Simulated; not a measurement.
# ScPt₃: levels along high-symmetry lines

```
CELL_PARAMETERS angstrom
3.95400 0.00000 0.00000
0.00000 3.95400 0.00000
0.00000 0.00000 3.95400
ATOMIC_POSITIONS crystal
Sc 0.00000 0.00000 0.00000
Pt 0.00000 0.50000 0.50000
Pt 0.50000 0.00000 0.50000
Pt 0.50000 0.50000 0.00000
```

Atom numbers follow the list: Sc1, Pt2, Pt3, Pt4.

The geometry is COD entry 1523300, unchecked; take it as a test cell.

Spin polarisation is left out, and whether a magnetic state lies lower isn't shown here.

No spin–orbit coupling, which matters for the heavy atoms here.

Method: DFT, PBE, all-electron LAPW, scalar-relativistic.

Settings: a Γ-centred 9×9×9 k mesh, Fermi–Dirac smearing of 0.03 eV, basis error target 0.5 meV/atom, no spin polarisation.

Points in fractions of the reciprocal vectors of this cell: Γ (0, 0, 0), X (0, 0.5, 0), M (0.5, 0.5, 0), R (0.5, 0.5, 0.5). The path joins them by straight lines in the order Γ–X–M–Γ–R–X–R–M; legs that retrace an earlier one aren't tabulated. Energies are in eV from the Fermi level.

(1) List the levels at X between -8 and 6 eV.

(2) List the levels at Γ between -8 and 6 eV.

(3) List the levels at R between -8 and 6 eV.

(4) What is the band gap?

## Answers

(1) -7.02, -5.76, -5.33, -5.20, -4.43, -4.20 (×2), -3.72, -3.61 (×2), -2.83, -2.44, -2.01 (×2), -1.98, -0.83, 0.49, 1.71 (×2), 2.71, 2.83, 4.34.

(2) -6.39, -6.10 (×2), -5.84 (×3), -2.79 (×3), -1.07 (×2), -0.01, 0.49 (×3), 2.43 (×3), 3.35 (×2), 4.43 (×3).

(3) -6.57 (×3), -5.89, -3.76 (×3), -2.83 (×3), -2.19 (×2), -0.37, 0.04 (×3), 0.37 (×3), 2.65 (×3), 3.93 (×2).

(4) none: with an odd electron count and no spin polarisation the bands can't all be full, a metal in this set-up (spin order or a larger cell could open a gap).

Time and hardware: the run behind this (4 atoms in its input) took 2.5 min of wall time on one thread of Intel Xeon Platinum 8488C (Sapphire Rapids). Launch command: `dft run input.yaml --threads 1 --pin off --max-ram 3072MiB --backend cpu --events-out ev --progress --plain --runs-dir out`. The host was shared, so the time is rough. The program was a development build.
